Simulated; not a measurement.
Crystal: YbS.

```
Yb S
1.0
     0.00000    2.83850    2.83850
     2.83850    0.00000    2.83850
     2.83850    2.83850    0.00000
Yb S
1 1
Direct
  0.50000 0.50000 0.50000
  0.00000 0.00000 0.00000
```

- Program: an electronic-structure code
- Task: phonons
- Functional: PBEsol
- Potentials or basis: built-in PAW
- Cutoff: 420 eV (not typed: the program's choice for these potentials)
- k mesh: 8 × 8 × 8
- Occupations: fermi-dirac, width 0.05 eV
- Spin: collinear spin, ferromagnetic start
- Starting moments: [1.0, 0.0] μB
- q mesh: 2 × 2 × 2
- Path: [["G", "X", "W", "K", "G", "L", "U", "W", "L", "K"], ["U", "X"]]
- Points for each segment of the path: 8

Q: Is this structure dynamically stable at this level, and how far does the spectrum reach?

A: Yes, as far as this q mesh shows: no mode on the path is imaginary. The highest frequency is 246 cm⁻¹.

A q mesh this small can miss soft modes between its points.

Caveat: the q mesh is small, so phonon branches between its points and thermal values are rough.

The PBEsol phonon run behind this needed 88 s (wall time) on 2 threads of AMD EPYC 7R43 (Zen 3), with a peak memory of 1 GiB. The host was shared, so the time is rough. The program was a development build.
